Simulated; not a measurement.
Molecular dynamics on a 2×2×2 supercell (16 atoms) of ZnS (F-43m), relaxed with r2SCAN. Forces come from r2SCAN in a PAW code: Langevin thermostat and barostat (NPT), 100 K, steps of 3 fs. Computed, non-magnetic; the trajectory is short and the cell small, so nothing here is a converged average.

```yaml
crystal:
  lattice:
    - [0.0, 5.3881911062, 5.3881911062]
    - [5.3881911062, 0.0, 5.3881911062]
    - [5.3881911062, 5.3881911062, 0.0]
  atoms:
    - { symbol: Zn, position: [0.125, 0.125, 0.125] }
    - { symbol: S, position: [0.0, 0.0, 0.0] }
    - { symbol: Zn, position: [0.125, 0.125, 0.625] }
    - { symbol: S, position: [0.0, 0.0, 0.5] }
    - { symbol: Zn, position: [0.125, 0.625, 0.125] }
    - { symbol: S, position: [0.0, 0.5, 0.0] }
    - { symbol: Zn, position: [0.125, 0.625, 0.625] }
    - { symbol: S, position: [0.0, 0.5, 0.5] }
    - { symbol: Zn, position: [0.625, 0.125, 0.125] }
    - { symbol: S, position: [0.5, 0.0, 0.0] }
    - { symbol: Zn, position: [0.625, 0.125, 0.625] }
    - { symbol: S, position: [0.5, 0.0, 0.5] }
    - { symbol: Zn, position: [0.625, 0.625, 0.125] }
    - { symbol: S, position: [0.5, 0.5, 0.0] }
    - { symbol: Zn, position: [0.625, 0.625, 0.625] }
    - { symbol: S, position: [0.5, 0.5, 0.5] }
kpoints:
  mp_grid: { grid: [2, 2, 2] }
hamiltonian:
  xc: r2scan
scf:
  occupations: { method: fermi_dirac, width: 0.02 }
md:
  ensemble: npt_langevin
  temperature: 100
  timestep: 3.0
  n_steps: 30
  initial_velocities: maxwell_boltzmann
  seed: 4474
```

Command: `dft run input.yaml --threads 4 --pin off --max-ram 3686MiB --backend cpu --events-out ev --progress --plain --runs-dir out`.

```csv
step,t (fs),T (K),free energy F from step 0 (meV/atom),kinetic energy (meV/atom),pressure (GPa),volume (Å³/atom),largest force (eV/Å)
0,0,94,0.0,12.1,0.41,19.55,0.00
1,3,96,0.3,12.4,0.40,19.56,0.14
2,6,83,1.0,10.7,0.37,19.57,0.27
3,9,67,2.0,8.7,0.34,19.58,0.39
4,12,67,3.1,8.7,0.31,19.59,0.48
5,15,65,4.3,8.4,0.28,19.60,0.54
6,18,65,5.4,8.4,0.26,19.61,0.59
7,21,63,6.4,8.1,0.24,19.62,0.66
8,24,51,7.1,6.6,0.20,19.63,0.69
9,27,49,7.4,6.3,0.15,19.64,0.69
10,30,60,7.5,7.7,0.11,19.65,0.66
11,33,58,7.3,7.5,0.07,19.66,0.61
12,36,66,7.0,8.5,0.05,19.66,0.58
13,39,74,6.7,9.6,0.06,19.66,0.54
14,42,79,6.5,10.3,0.07,19.66,0.57
15,45,78,6.5,10.1,0.09,19.65,0.64
16,48,71,6.6,9.2,0.11,19.64,0.70
17,51,80,6.8,10.4,0.15,19.64,0.76
18,54,78,7.3,10.1,0.18,19.63,0.82
19,57,66,8.0,8.5,0.21,19.62,0.87
20,60,66,8.6,8.5,0.25,19.61,0.89
21,63,60,9.0,7.7,0.27,19.61,0.89
22,66,61,9.2,7.9,0.29,19.60,0.86
23,69,75,9.2,9.6,0.31,19.60,0.81
24,72,72,9.0,9.4,0.30,19.60,0.73
```

The temperature starts at 94 K, is lowest at step 9 (49 K, 27 fs) and ends at 72 K. The thermostat hasn't had time to restore it. The atoms start on their lattice sites with kinetic energy alone, so much of it first passes into potential energy. The job's limit cut the run after 24 of 30 steps.

Positions (Å) and forces (eV/Å) at step 24:
```
cell (Å): 0.000 5.392 5.392; 5.392 0.000 5.392; 5.392 5.392 0.000
Zn   1.294   1.326   1.243     0.525  -0.008   0.511
S   -0.028   0.010  -0.024    -0.037  -0.581  -0.152
Zn   4.044   4.021   1.345    -0.144   0.258   0.153
S    2.751   2.646   0.009    -0.262   0.304  -0.112
Zn   4.039   1.339   4.045    -0.095  -0.072  -0.391
S    2.708  -0.022   2.661    -0.232   0.020   0.055
Zn   6.734   4.031   4.062     0.428   0.198   0.117
S    5.396   2.745   2.731    -0.119  -0.394  -0.125
Zn   1.314   3.979   4.038     0.118   0.168  -0.025
S    0.001   2.613   2.685     0.057   0.395  -0.188
Zn   4.103   6.710   4.052     0.061  -0.140   0.352
S    2.722   5.410   2.779    -0.243  -0.545  -0.384
Zn   3.994   3.964   6.722     0.077   0.040   0.063
S    2.655   2.601   5.370    -0.077   0.361   0.248
Zn   6.730   6.720   6.830    -0.016  -0.083  -0.088
S    5.413   5.339   5.459    -0.041   0.078  -0.034
```

Time and hardware: the r2SCAN dynamics run behind this (16 atoms in its input) was stopped at its time limit after 7.6 min of wall time on 4 threads (processor not recorded). The program was a development build.
